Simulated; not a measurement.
# An inverse problem

Cell vectors (Å):

```
0.0000 3.3263 3.3263
3.3263 0.0000 3.3263
3.3263 3.3263 0.0000
```

```
atom       a       b       c
  Li  0.7500  0.7500  0.7500
  Li  0.5000  0.5000  0.5000
  Li  0.2500  0.2500  0.2500
   X  0.0000  0.0000  0.0000
```

These are results of PBEsol, PAW on the program's default frozen-core files (fitted under PBE), scalar-relativistic, not measurements. k mesh 6×6×6, strains of ±0.005, fixed occupations.

Elastic constants of a crystal by Kohn-Sham DFT: slopes of the stress over finite engineering strains of the given cell, Voigt indices, Cartesian axes as in the cell vectors.

```
index  elastic (GPa)
   11           41.4
   12           23.9
   44           43.4
```

Question: All X atoms are one element. Which one was computed?

Answer: Bi; the crystal is Li3Bi (Fm-3m, a database entry that needn't be its stable phase).

Limits of these numbers: frozen-core PAW files fitted under PBE, their cores solved anew for the functional of the run; no spin-orbit coupling on heavy atoms.

Time and hardware: the PBEsol elastic-constant run behind this (4 atoms in its input) needed 15 s (wall time) on 2 threads of Arm Neoverse V1, with a peak memory of 0.37 GiB. The host was shared with other jobs. The program was a development build.
